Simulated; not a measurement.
Method: DFT PBE+D3(BJ), scalar-relativistic, plane waves, PAW. Settings: cutoff 420 eV, Γ-centred meshes spaced at most about 0.3 Å⁻¹, and about 0.25 Å⁻¹ or finer for metals (2π included), Gaussian smearing. No spin polarisation.

Each guess is relaxed in cell and atoms at zero pressure, on a coarse mesh first where it starts far from rest and then on a converged one. The steps can't lower the symmetry of the start, but it can rise. Energies are static (0 K, no zero-point motion).

Two unrelaxed guesses for SnF2:

Guess 1.

Space group P6_3/mmc (No. 194). a = 2.970 Å, b = 2.970 Å, c = 13.150 Å, α = 90.00°, β = 90.00°, γ = 120.00°
| atom | site | symmetry | x | y | z |
| --- | --- | --- | --- | --- | --- |
| Sn | 2c | -6m2 | 0.6667 | 0.3333 | 0.7500 |
| F | 4f | 3m. | 0.6667 | 0.3333 | 0.9042 |

Guess 2.

Space group P6_3/mmc (No. 194). a = 2.956 Å, b = 2.956 Å, c = 12.616 Å, α = 90.00°, β = 90.00°, γ = 120.00°
| atom | site | symmetry | x | y | z |
| --- | --- | --- | --- | --- | --- |
| Sn | 2d | -6m2 | 0.3333 | 0.6667 | 0.7500 |
| F | 4f | 3m. | 0.3333 | 0.6667 | 0.5999 |

Question: Do they relax into the same structure? If not, which is lower?

Answer: Yes. Both fall into one structure. Guess 1: P6_3/mmc at 16.7 Å³/atom → P6_3/mmc at 18.9 Å³/atom; Guess 2: P6_3/mmc at 15.9 Å³/atom → P6_3/mmc at 18.9 Å³/atom. Conventional cell: a = 3.223 Å, c = 12.573 Å. Sn is surrounded by 2 F at 1.95 Å; F is surrounded by 1 Sn at 1.95 Å.

```
Sn F
1.0
     3.22299    0.00000    0.00000
    -1.61150    2.79119    0.00000
     0.00000    0.00000   12.57302
Sn F
2 4
Direct
  0.66667 0.33333 0.75000
  0.33333 0.66667 0.25000
  0.66667 0.33333 0.90482
  0.66667 0.33333 0.59518
  0.33333 0.66667 0.09517
  0.33333 0.66667 0.40482
```

Ends held by symmetry can be saddle points. This end isn't the lowest form computed: that has space group P2_12_12_1 (No. 19), is reached from a Materials Project cell and lies 0.88 eV/atom below it. Some structure types and database cells were kept out of the candidates from the start, so a known form may be missing.
